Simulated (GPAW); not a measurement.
Mg2Ge:

```xyz
3
Lattice="0.0000 3.1890 3.1890 3.1890 0.0000 3.1890 3.1890 3.1890 0.0000" Properties=species:S:1:pos:R:3 pbc="T T T"
Ge    0.0000    0.0000    0.0000
Mg    4.7835    4.7835    4.7835
Mg    1.5945    1.5945    1.5945
```

Base run:

| Quantity | Value |
| --- | --- |
| Program | GPAW 26.7.0 |
| Functional | LDA |
| Potentials or basis | the program's PAW data sets (release 1.2.1) made for this functional |
| Cutoff | 800 eV |
| Basis | pw |
| k mesh | 7 × 7 × 7 |
| Occupations | fermi-dirac, width 0.05 eV |
| Spin | no spin polarisation |

Its results: band gap on the k mesh 0.26 eV, indirect (least direct gap 0.93 eV); pressure -2.1 GPa.

Task: The run is repeated on the same cell with these changes: functional from LDA to PBE; potentials or basis from the program's PAW data sets (release 1.2.1) made for this functional to GPAW PAW data sets (gpaw-data 1.2.1). What comes out?

Result: Band gap on the k mesh 0.27 eV, indirect (least direct gap 1.08 eV); pressure 1.1 GPa.

Caveats: the mesh misses the band edges, which the band path finds closer together.

Wall time of the runs with 3 atoms in the input: PBE band structure, 1.7 min; LDA band structure, 1.7 min. They ran on one thread of AMD EPYC 7R43 (Zen 3). This isn't a like-for-like benchmark. The hosts were shared, so the times are rough.
